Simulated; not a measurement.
AgF: do energies and stresses tell the same story?

Theory: DFT PBE+D3(BJ), scalar-relativistic, plane waves, PAW.

Settings: cutoff 420 eV, Γ-centred mesh 14×14×14 on the computed 2-atom cell, Gaussian smearing of 0.10 eV; no spin polarisation.

Relaxed cell: Fm-3m, a = 4.960 Å, b = 4.960 Å, c = 4.960 Å, α = 90.00°, β = 90.00°, γ = 90.00°, 2 atoms in the primitive cell.

Energies at zero smearing and pressures from the stress tensor, at volumes with shape and atoms relaxed:
| V (Å³/atom) | E − E(first) (meV/atom) | P (GPa) |
| --- | --- | --- |
| 13.420 | 0.00 | 11.78 |
| 13.878 | -28.05 | 7.95 |
| 14.335 | -46.13 | 4.79 |
| 14.793 | -56.03 | 2.18 |
| 15.250 | -59.13 | 0.01 |
| 15.708 | -56.55 | -1.79 |
| 16.165 | -49.27 | -3.28 |
| 16.775 | -33.67 | -4.86 |

Q: Check P = −dE/dV between neighbouring volumes, and get the bulk modulus from the pressures alone.

A: With 1 eV/Å³ = 160.2 GPa:
```json
{"middle V (Å³/atom)": "13.649", "−ΔE/ΔV (GPa)": "9.824", "mean P (GPa)": "9.868"}
{"middle V (Å³/atom)": "14.106", "−ΔE/ΔV (GPa)": "6.329", "mean P (GPa)": "6.373"}
{"middle V (Å³/atom)": "14.564", "−ΔE/ΔV (GPa)": "3.468", "mean P (GPa)": "3.485"}
{"middle V (Å³/atom)": "15.021", "−ΔE/ΔV (GPa)": "1.085", "mean P (GPa)": "1.095"}
{"middle V (Å³/atom)": "15.479", "−ΔE/ΔV (GPa)": "-0.904", "mean P (GPa)": "-0.891"}
{"middle V (Å³/atom)": "15.936", "−ΔE/ΔV (GPa)": "-2.547", "mean P (GPa)": "-2.539"}
{"middle V (Å³/atom)": "16.470", "−ΔE/ΔV (GPa)": "-4.097", "mean P (GPa)": "-4.073"}
```

The two differ by 0.04 GPa at most. The mean of two end pressures misses the average over a step by about ΔV² P″/12, up to 0.06 GPa here; with that taken off 0.02 GPa remains. Around V = 15.250 Å³/atom, the two neighbours give B = −V ΔP/ΔV = 15.250 × 3.97 / 0.915 = 66.2 GPa, against B0 = 65.7 GPa from the Birch–Murnaghan fit of the energies.

Cost: 9 runs of about 0.65 core-minutes in all, on Arm Neoverse V2 (shared hosts).